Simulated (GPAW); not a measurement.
# MoS2 (P-3m1) in GPAW: a series of runs

The runs below take MoS2 through relaxation of cell and atoms, with RPBE+D3(BJ), LDA.

Everything below comes from runs of GPAW 26.7.0. Logs are shortened: lines on timing, memory, paths and dates and some standing lists are left out, and cuts for length are marked. The log counts tension as positive stress, the text compression.

## 1. The structure

The structure is trigonal, space group P-3m1 (No. 164). The conventional cell has a = 3.227 Å, b = 3.227 Å, c = 6.312 Å, α = 90.00°, β = 90.00°, γ = 120.00°. Mo (site symmetry -3m) has 6 S at 2.42 Å as nearest neighbours. S (site symmetry 3m) has 3 Mo at 2.42 Å as nearest neighbours.

Measurements of this composition are mostly on another form, of space group No. 194.

## 2. Relaxation of cell and atoms, RPBE+D3(BJ)

run.py reads:

```python
from ase.calculators.mixing import SumCalculator
from ase.filters import FrechetCellFilter
from ase.io import read, write
from ase.optimize import FIRE
from dftd3.ase import DFTD3
from gpaw import GPAW, PW

atoms = read('MoS2.xyz')

calc = GPAW(mode=PW(600),
            xc='RPBE',
            kpts={'size': (9, 9, 4), 'gamma': True},
            occupations={'name': 'fermi-dirac', 'width': 0.05},
            nbands=25,
            convergence={'density': 1e-05, 'forces': 0.0001},
            maxiter=150,
            txt='gpaw.txt')
atoms.calc = SumCalculator([calc, DFTD3(method='rpbe', damping='d3bj')])
opt = FIRE(FrechetCellFilter(atoms), trajectory='relax.traj', logfile='-')
done = opt.run(fmax=0.01, steps=100)
calc.write('gs.gpw')
write('result.traj', atoms)
print('Converged:', done)
print('Cell:', atoms.cell.cellpar().round(4))
print('Volume:', round(atoms.get_volume(), 4))
print(atoms.get_scaled_positions().round(5))
```

MoS2.xyz reads:

```xyz
3
Lattice="3.2274645616 0.0000000000 0.0000000000 -1.6137322808 2.7950663001 0.0000000000 0.0000000000 0.0000000000 6.3124734200" Properties=species:S:1:pos:R:3 pbc="T T T"
Mo     0.0000000000      0.0000000000      3.1562367100
S      1.6137322810      0.9316887666      4.7007769989
S     -0.0000000002      1.8633775335      1.6116964211
```

Potentials or basis: the program's PAW data sets (release 1.2.1) made for this functional, pw.

Started as:

```
$ OMP_NUM_THREADS=1 python run.py
```

gpaw.txt:

```text
__  _  _
 | _ |_)|_||  |
 |__||  | ||/\| - 26.7.0

Input parameters:
  mode=PW(ecut=600.0),
  convergence={'density': 1e-05, 'forces': 0.0001},
  kpts=MonkhorstPack(size=(9, 9, 4), gamma=True),
  maxiter=150,
  nbands=25,
  occupations=Occupations(name='fermi-dirac', width=0.05),
  xc=XC(name='RPBE')

Diagonalizing LCAO Hamiltonian
Converting LCAO to pw mode

            S

       Mo
         S

Atoms  # Å, Bohr magnetons
|   | symbol |         x |        y |        z |    initial magnetic moments |
|---|--------|-----------|----------|----------|-----------------------------|
| 0 |     Mo |  0.000000 | 0.000000 | 3.156237 | ( 0.0000,  0.0000,  0.0000) |
| 1 |      S |  1.613732 | 0.931689 | 4.700777 | ( 0.0000,  0.0000,  0.0000) |
| 2 |      S | -0.000000 | 1.863378 | 1.611696 | ( 0.0000,  0.0000,  0.0000) |

Unit cell  # Å
| periodic |         x |        y |        z |  lengths |     angles |
|----------|-----------|----------|----------|----------|------------|
|      yes |  3.227465 | 0.000000 | 0.000000 | 3.227465 |  90.000000 |
|      yes | -1.613732 | 2.795066 | 0.000000 | 3.227465 |  90.000000 |
|      yes |  0.000000 | 0.000000 | 6.312473 | 6.312473 | 120.000000 |

Number of symmetries: 12
Symmetry operations  # r_c * U_cc + t_c -> r_c
|    | kind |            matrix            |
|----|------|------------------------------|
|  0 |  σ   |  1, 1, 0,  0,-1, 0,  0, 0, 1 |
|  1 |  S6  |  1, 1, 0, -1, 0, 0,  0, 0,-1 |
|  2 |  E   |  1, 0, 0,  0, 1, 0,  0, 0, 1 |
|  3 |  C2  |  1, 0, 0, -1,-1, 0,  0, 0,-1 |
|  4 |  C2  |  0, 1, 0,  1, 0, 0,  0, 0,-1 |
|  5 |  C3  |  0, 1, 0, -1,-1, 0,  0, 0, 1 |
|  6 |  S6  |  0,-1, 0,  1, 1, 0,  0, 0,-1 |
|  7 |  σ   |  0,-1, 0, -1, 0, 0,  0, 0, 1 |
|  8 |  σ   | -1, 0, 0,  1, 1, 0,  0, 0, 1 |
|  9 |  i   | -1, 0, 0,  0,-1, 0,  0, 0,-1 |
| 10 |  C3  | -1,-1, 0,  1, 0, 0,  0, 0, 1 |
| 11 |  C2  | -1,-1, 0,  0, 1, 0,  0, 0,-1 |
[... 192 lines left out ...]
No gap
No difference between direct/indirect transitions

Stress tensor  # eV/Ang^3
|         x |         y |         z |
|-----------|-----------|-----------|
| -0.017421 | -0.000000 |  0.000000 |
|  0.000000 | -0.017421 |  0.000000 |
|  0.000000 |  0.000000 | -0.035613 |

Forces  # eV/Ang
|       x |        y |        z |
|---------|----------|----------|
| 0.00000 |  0.00000 |  0.00000 |  # Mo   0
| 0.00000 | -0.00000 |  0.39009 |  # S    1
| 0.00000 | -0.00000 | -0.39009 |  # S    2

Interpolating wave functions to new cell

            S

       Mo
         S

Atoms  # Å, Bohr magnetons
|   | symbol |         x |        y |        z |    initial magnetic moments |
|---|--------|-----------|----------|----------|-----------------------------|
| 0 |     Mo | -0.000000 | 0.000000 | 3.148300 | ( 0.0000,  0.0000,  0.0000) |
| 1 |      S |  1.602904 | 0.925437 | 4.686953 | ( 0.0000,  0.0000,  0.0000) |
| 2 |      S | -0.000000 | 1.850874 | 1.609647 | ( 0.0000,  0.0000,  0.0000) |

Unit cell  # Å
| periodic |         x |         y |         z |  lengths |     angles |
|----------|-----------|-----------|-----------|----------|------------|
|      yes |  3.205808 | -0.000000 | -0.000000 | 3.205808 |  90.000000 |
|      yes | -1.602904 |  2.776311 |  0.000000 | 3.205808 |  90.000000 |
|      yes | -0.000000 |  0.000000 |  6.296601 | 6.296601 | 120.000000 |
[... 3583 lines left out ...]
convergence criteria:
- Maximum integral of absolute [dens]ity change: 1e-05 electrons / valence electron
- Maximum change in the atomic [forces] across last 2 cycles: 0.0001 eV/Ang OR
Maximum error relative to the maximum force is below inf
- Maximum [total energy] change in last 3 cyles: 0.0005 eV / valence electron
- Maximum integral of absolute [eigenst]ate change: 4e-08 eV^2 / valence electron
maximum number of iterations: 150

SCF iterations
|iter     | |      energy | eigst |  dens |force |
|---------|-|-------------|-------|-------|------|
|iter:   1| |  -19.178457 | -1.89 |       |      |
|iter:   2| |  -19.177644 | -4.30 | -2.39 |      |
|iter:   3| |  -19.176424c| -4.72 | -2.46 |      |
|iter:   4| |  -19.176074c| -4.83 | -2.70 |      |
|iter:   5| |  -19.176063c| -5.90 | -3.25 |      |
|iter:   6| |  -19.176063c| -6.93 | -3.72 |      |
|iter:   7| |  -19.176063c| -7.79c| -4.16 |      |
|iter:   8| |  -19.176063c| -8.43c| -5.05c|      |
|iter:   9| |  -19.176063c| -9.19c| -5.71c|-3.77 |
|iter:  10| |  -19.176063c| -9.97c| -6.32c|-4.70c|

Converged in 10 steps
Energy contributions relative to reference atoms: (reference = -131864.447982)

Energy contributions:
  Kinetic:          21.058314
  Coulomb:         -21.504204
  Zero:             -0.183673
  External:          0.000000
  Xc:              -18.543740
  Entropy:          -0.005520
  Spinorbit:         0.000000
  ----------------------------
  Free energy:     -19.178823
  Extrapolated:    -19.176063

dipole moment: (-5.461985, -9.460435, 0.000002)  # |e|*Ang
[... 669 lines left out ...]
eigensolver:
  PPCG
  Converge bands: occupied
  niter=2

density mixing:
  MSR1-Mixer
  Pratt-step length: 0.05
  Maximum mixing coefficient: 0.75
  Old densities: 10
  SVD Regularization: 0.005
  Good broyden scale: 1.0
  Trust region scale: 1.0
  Backstep thresh
[... cut ...]
t |  dens |force |
|---------|-|-------------|-------|-------|------|
|iter:   1| |  -18.808488 | -4.52 |       |      |
|iter:   2| |  -18.808469 | -6.68 | -3.31 |      |
|iter:   3| |  -18.808447c| -6.47 | -3.44 |      |
|iter:   4| |  -18.808443c| -6.79 | -3.74 |      |
|iter:   5| |  -18.808443c| -7.89c| -4.21 |      |
|iter:   6| |  -18.808444c| -8.24c| -4.55 |      |
|iter:   7| |  -18.808444c| -8.76c| -5.20c|      |
|iter:   8| |  -18.808444c| -8.94c| -5.58c|-3.99 |
|iter:   9| |  -18.808444c| -9.74c| -6.52c|-4.65c|

Converged in 9 steps
Energy contributions relative to reference atoms: (reference = -131864.447982)

Energy contributions:
  Kinetic:          21.579132
  Coulomb:         -20.835408
  Zero:             -0.192026
  External:          0.000000
  Xc:              -19.354813
  Entropy:          -0.010658
  Spinorbit:         0.000000
  ----------------------------
  Free energy:     -18.813773
  Extrapolated:    -18.808444

dipole moment: (16.824045, -9.713366, 0.000001)  # |e|*Ang
[... 932 lines left out ...]
convergence criteria:
- Maximum integral of absolute [dens]ity change: 1e-05 electrons / valence electron
- Maximum change in the atomic [forces] across last 2 cycles: 0.0001 eV/Ang OR
Maximum error relative to the maximum force is below inf
- Maximum [total energy] change in last 3 cyles: 0.0005 eV / valence electron
- Maximum integral of absolute [eigenst]ate change: 4e-08 eV^2 / valence electron
maximum number of iterations: 150

SCF iterations
|iter     | |      energy | eigst |  dens |force |
|---------|-|-------------|-------|-------|------|
|iter:   1| |  -18.818602 | -4.43 |       |      |
|iter:   2| |  -18.818600 | -6.79 | -3.62 |      |
|iter:   3| |  -18.818597c| -7.40c| -3.69 |      |
|iter:   4| |  -18.818597c| -7.33 | -3.95 |      |
|iter:   5| |  -18.818597c| -7.85c| -4.65 |      |
|iter:   6| |  -18.818597c| -8.17c| -5.02c|      |
|iter:   7| |  -18.818597c| -9.10c| -5.68c|-3.67 |
|iter:   8| |  -18.818597c| -9.68c| -6.12c|-4.56c|

Converged in 8 steps
Energy contributions relative to reference atoms: (reference = -131864.447982)

Energy contributions:
  Kinetic:          21.364517
  Coulomb:         -20.673926
  Zero:             -0.191234
  External:          0.000000
  Xc:              -19.312585
  Entropy:          -0.010738
  Spinorbit:         0.000000
  ----------------------------
  Free energy:     -18.823966
  Extrapolated:    -18.818597

dipole moment: (5.612214, 9.720639, 0.000001)  # |e|*Ang
[... 513 lines left out ...]
Stress tensor  # eV/Ang^3
|         x |         y |         z |
|-----------|-----------|-----------|
| -0.214690 | -0.000000 |  0.000000 |
| -0.000000 | -0.214690 | -0.000000 |
|  0.000000 | -0.000000 | -0.177194 |

Forces  # eV/Ang
|        x |        y |        z |
|----------|----------|----------|
|  0.00000 | -0.00000 |  0.00000 |  # Mo   0
| -0.00000 |  0.00000 | -0.01191 |  # S    1
|  0.00000 | -0.00000 |  0.01191 |  # S    2

# Writing to gs.gpw (mode='')
```

stdout:

```text
Step          Energy          fmax
FIRE:    0      -25.491109        2.019792
FIRE:    1      -25.572701        1.781204
FIRE:    2      -25.693664        1.337008
FIRE:    3      -25.808675        1.035618
FIRE:    4      -25.916229        1.309910
FIRE:    5      -26.034716        1.072783
[... 41 lines left out ...]
FIRE:   47      -26.288002        0.015774
FIRE:   48      -26.287992        0.007551
Converged: True
Cell: [  3.0093   3.0093   5.2474  90.      90.     120.    ]
Volume: 41.154
[[1.      1.      0.5    ]
 [0.66667 0.33333 0.80547]
 [0.33333 0.66667 0.19453]]
```

It took 19 min on 1 thread of Arm Neoverse V2, shared host; peak memory 0.41 GiB.

What came out:

```
Free energy                            : -26.2934 eV
Relaxed volume                         : 13.72 Å³/atom
Relaxed cell                           : a = 3.009 Å, b = 3.009 Å, c = 5.247 Å, α = 90.00°, β = 90.00°, γ = 120.00°
Space group after relaxing (to 0.05 Å) : P-3m1 (No. 164)
Energy gained by relaxing              : 265.6 meV/atom
Ionic steps                            : 49
Pressure after relaxing                : -0.1 GPa
Largest force after relaxing           : 0.007 eV/Å
Band gap on the k mesh                 : none (metal or under the smearing width)
Dispersion energy per atom             : -2.490 eV
```

Forces in eV/Å, atoms in the order of the input:
```
Mo   0.000  0.000  0.000
S    0.000  0.000  0.007
S    0.000  0.000 -0.007
```

Step by step:
| step | energy change (eV) | largest force (eV/Å) | pressure (GPa) | volume (Å³) |
| --- | --- | --- | --- | --- |
| 1 | 0.0000 | 0.2008 | -13.49 | 56.94 |
| 3 | -0.2026 | 0.5359 | -7.94 | 54.42 |
| 5 | -0.4251 | 1.3252 | 0.28 | 50.37 |
| 7 | -0.6191 | 0.3392 | -0.07 | 47.25 |
| 9 | -0.5957 | 0.4747 | -1.95 | 45.99 |
| 11 | -0.6116 | 0.2500 | -0.67 | 45.88 |
| 13 | -0.6271 | 0.0736 | 1.02 | 45.76 |
| 15 | -0.6370 | 0.3375 | 2.00 | 45.74 |
| 17 | -0.6491 | 0.4064 | 1.29 | 45.90 |
| 19 | -0.6640 | 0.2159 | -1.39 | 46.20 |
| 21 | -0.6764 | 0.0158 | -3.69 | 46.17 |
| 23 | -0.7045 | 0.1721 | -2.36 | 45.25 |
| 25 | -0.7378 | 0.3467 | 0.84 | 43.60 |
| 27 | -0.7669 | 0.1660 | -0.60 | 42.26 |
| 29 | -0.7942 | 0.0448 | 1.66 | 40.80 |
| 31 | -0.7883 | 0.0199 | 0.81 | 40.54 |
| 33 | -0.7912 | 0.1056 | -0.04 | 40.68 |
| 35 | -0.7942 | 0.1178 | -0.27 | 40.80 |
| 37 | -0.7962 | 0.0178 | 0.42 | 40.85 |
| 39 | -0.7968 | 0.0204 | 0.35 | 41.07 |
| 41 | -0.7968 | 0.0123 | 0.26 | 41.09 |
| 43 | -0.7969 | 0.0022 | 0.07 | 41.11 |
| 45 | -0.7969 | 0.0126 | -0.10 | 41.14 |
| 47 | -0.7969 | 0.0101 | -0.16 | 41.16 |
| 49 | -0.7969 | 0.0070 | -0.08 | 41.15 |

Final structure:
```cif
data_structure
_symmetry_space_group_name_H-M 'P 1'
_symmetry_Int_Tables_number 1
_cell_length_a 3.0093
_cell_length_b 3.0093
_cell_length_c 5.2474
_cell_angle_alpha 90.000
_cell_angle_beta 90.000
_cell_angle_gamma 120.000
_cell_volume 41.15
loop_
_atom_site_label
_atom_site_type_symbol
_atom_site_fract_x
_atom_site_fract_y
_atom_site_fract_z
_atom_site_occupancy
Mo1 Mo 0.00000 0.00000 0.50000 1
S1 S 0.66667 0.33333 0.80547 1
S2 S 0.33333 0.66667 0.19453 1
```

Levels at points of the mesh, in eV from the Fermi level:
| k point | band 10 | band 11 | band 12 | band 13 | band 14 | band 15 | band 16 | band 17 |
| --- | --- | --- | --- | --- | --- | --- | --- | --- |
| (0.00, 0.00, 0.00) | -2.30 | -0.90 | -0.90 | 0.05 | 0.25 | 0.25 | 2.29 | 2.29 |
| (0.00, 0.00, 0.50) | -3.85 | -0.99 | -0.99 | -0.68 | -0.68 | 0.77 | 3.91 | 3.91 |

Caveat: the real-space grid changes only in steps as the cell moves; the volume moved by over 15 % at a fixed basis, so the end points are rough.

## 3. Relaxation of cell and atoms, LDA

run.py reads:

```python
from ase.filters import FrechetCellFilter
from ase.io import read, write
from ase.optimize import LBFGS
from gpaw import GPAW, PW

atoms = read('MoS2.cif')

calc = GPAW(mode=PW(600),
            xc='LDA',
            kpts={'size': (7, 7, 3), 'gamma': True},
            occupations={'name': 'fermi-dirac', 'width': 0.05},
            nbands=25,
            convergence={'density': 1e-06, 'energy': 1e-06, 'eigenstates': 1e-10},
            maxiter=150,
            txt='gpaw.txt')
atoms.calc = calc
opt = LBFGS(FrechetCellFilter(atoms), trajectory='relax.traj', logfile='-')
done = opt.run(fmax=0.02, steps=60)
calc.write('gs.gpw')
write('result.traj', atoms)
print('Converged:', done)
print('Cell:', atoms.cell.cellpar().round(4))
print('Volume:', round(atoms.get_volume(), 4))
print(atoms.get_scaled_positions().round(5))
```

MoS2.cif reads:

```cif
data_MoS2
_cell_length_a 3.22746456
_cell_length_b 3.22746456
_cell_length_c 6.31247342
_cell_angle_alpha 90.00000000
_cell_angle_beta 90.00000000
_cell_angle_gamma 120.00000000
_space_group_name_H-M_alt 'P1'
_space_group_name_Hall 'P 1'
_space_group_IT_number 1
loop_
_space_group_symop_operation_xyz
'x,y,z'
loop_
_atom_site_label
_atom_site_type_symbol
_atom_site_symmetry_multiplicity
_atom_site_Wyckoff_symbol
_atom_site_fract_x
_atom_site_fract_y
_atom_site_fract_z
_atom_site_occupancy
Mo1 Mo 1 a 0.0000000000 0.0000000000 0.5000000000 1
S1 S 1 a 0.6666666667 0.3333333333 0.7446806800 1
S2 S 1 a 0.3333333333 0.6666666667 0.2553193200 1
```

Potentials or basis: the program's PAW data sets (release 1.2.1) made for this functional, pw.

Started as:

```
$ OMP_NUM_THREADS=1 python run.py
```

Run time: 85 s. Hardware: 1 thread of AMD EPYC 9R45 (Zen 5), shared host; peak memory 0.29 GiB.

It converged, with:

* Free energy: -24.0440 eV
* Relaxed volume: 16.39 Å³/atom
* Relaxed cell: a = 3.151 Å, b = 3.151 Å, c = 5.719 Å, α = 90.00°, β = 90.00°, γ = 120.00°
* Space group after relaxing (to 0.05 Å): P-3m1 (No. 164)
* Energy gained by relaxing: 38.1 meV/atom
* Ionic steps: 14
* Pressure after relaxing: -0.1 GPa
* Largest force after relaxing: 0.012 eV/Å
* Band gap on the k mesh: none (metal or under the smearing width)

Forces in eV/Å, atoms in the order of the input:
```
Mo   0.000  0.000  0.000
S    0.000  0.000 -0.012
S    0.000  0.000  0.012
```

Stress tensor (GPa, compression positive):
```
-0.03  0.00  0.00
 0.00 -0.03  0.00
 0.00  0.00 -0.18
```

The path:
```tsv
step	energy change (eV)	largest force (eV/Å)	pressure (GPa)	volume (Å³)
1	0.0000	0.2166	-6.14	56.94
2	-0.0213	0.0212	-4.59	56.36
3	-0.0506	0.4716	-0.20	54.64
4	-0.0580	0.4687	0.21	54.25
5	-0.0844	0.1844	0.42	52.52
6	-0.0863	0.0730	-0.09	52.30
7	-0.0870	0.0227	-0.32	52.17
8	-0.0882	0.0335	-0.57	51.98
9	-0.0915	0.1356	-1.00	51.49
10	-0.0980	0.2501	-1.39	50.62
11	-0.1057	0.2881	-1.37	49.68
12	-0.1115	0.1835	-1.06	49.37
13	-0.1130	0.0183	-0.12	48.77
14	-0.1143	0.0121	-0.08	49.17
```

Final structure:
```
CELL_PARAMETERS angstrom
3.15085 0.00000 0.00000
-1.57542 2.72871 0.00000
0.00000 0.00000 5.71932
ATOMIC_POSITIONS crystal
Mo 0.00000 0.00000 0.50000
S 0.66667 0.33333 0.77220
S 0.33333 0.66667 0.22780
```

Levels at points of the mesh, in eV from the Fermi level:
| k point | band 10 | band 11 | band 12 | band 13 | band 14 | band 15 | band 16 | band 17 |
| --- | --- | --- | --- | --- | --- | --- | --- | --- |
| (0.00, 0.00, 0.00) | -1.49 | -1.04 | -0.94 | -0.94 | -0.06 | -0.06 | 3.06 | 3.06 |

Caveat: the real-space grid changes only in steps as the cell moves.
